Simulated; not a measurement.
**AgAu: projected density of states with PBE0**

Crystal: AgAu.

```
CELL_PARAMETERS angstrom
2.93517 0.00000 0.00000
-1.46758 2.54193 0.00000
0.00000 0.00000 4.69691
ATOMIC_POSITIONS crystal
Au 0.66667 0.33333 0.00000
Ag 0.00000 0.00000 0.50000
```

The cell comes from a database or a generator and needn't be the stable form of this composition.

| Quantity | Value |
| --- | --- |
| Program | unnamed code |
| Task | projected density of states |
| Functional | PBE0 |
| Potentials or basis | built-in PAW |
| Cutoff | 420 eV (not typed: the program's choice for these potentials) |
| k mesh | 6 × 6 × 3 |
| Occupations | fermi-dirac, width 0.05 eV |
| Spin | no spin polarisation |

| Item | Value |
| --- | --- |
| Pressure | 2.7 GPa |
| Band gap on the k mesh | none (metal or under the smearing width) |
| Density of states at the Fermi level | 0.69 states/eV per cell |

Stress tensor (GPa, compression positive):
```
1.68 0.00 0.00
0.00 1.68 0.00
0.00 0.00 4.66
```

Levels at points of the mesh, in eV from the Fermi level:
```tsv
k point	band 16	band 17	band 18	band 19	band 20	band 21	band 22	band 23
(0.00, 0.00, 0.00)	-5.51	-5.51	-3.80	-3.80	-0.59	4.58	15.97	18.43
(0.00, -0.50, 0.00)	-4.40	-3.62	-3.06	0.29	1.94	7.68	8.39	10.11
```

States per cell in windows of 1 eV (zero at the Fermi level; states under -8 eV left out):
| from (eV) | total | Ag 4d | Au 5d | Au 6s | Ag 5s |
| --- | --- | --- | --- | --- | --- |
| -8.0 | 4.36 | 2.14 | 1.70 | 0.27 | 0.23 |
| -7.0 | 4.15 | 2.40 | 1.56 | 0.07 | 0.10 |
| -6.0 | 4.83 | 2.68 | 1.97 | 0.06 | 0.08 |
| -5.0 | 4.01 | 1.67 | 2.19 | 0.07 | 0.05 |
| -4.0 | 2.93 | 0.80 | 1.93 | 0.11 | 0.07 |
| -3.0 | 0.29 | 0.04 | 0.13 | 0.05 | 0.05 |
| -2.0 | 0.36 | 0.04 | 0.11 | 0.07 | 0.08 |
| -1.0 | 0.49 | 0.04 | 0.10 | 0.11 | 0.12 |
| 0.0 | 0.47 | 0.03 | 0.06 | 0.12 | 0.11 |
| 1.0 | 0.40 | 0.02 | 0.04 | 0.10 | 0.09 |
| 2.0 | 0.45 | 0.02 | 0.03 | 0.10 | 0.09 |
| 3.0 | 0.45 | 0.01 | 0.02 | 0.07 | 0.09 |
| 4.0 | 0.30 | 0.00 | 0.01 | 0.05 | 0.07 |
| 5.0 | 0.50 | 0.01 | 0.01 | 0.14 | 0.11 |
| 6.0 | 0.61 | 0.01 | 0.01 | 0.14 | 0.12 |
| 7.0 | 0.63 | 0.01 | 0.01 | 0.08 | 0.11 |

Run time: 16 s on 2 threads of Arm Neoverse V1, with other jobs on the host, peak memory 0.82 GiB.

Caveat: the k mesh is coarse (spacing up to 0.45 Å⁻¹), so the values aren't converged, least of all with exact exchange; the PAW data sets come from PBE, with cores solved anew for the run's functional, which leaves a small shift of forces and pressure; the density of states is complete only up to the lowest level of the last band computed; the thresholds are loose for stress. The run has no spin-orbit coupling, so splittings on Au are missing.
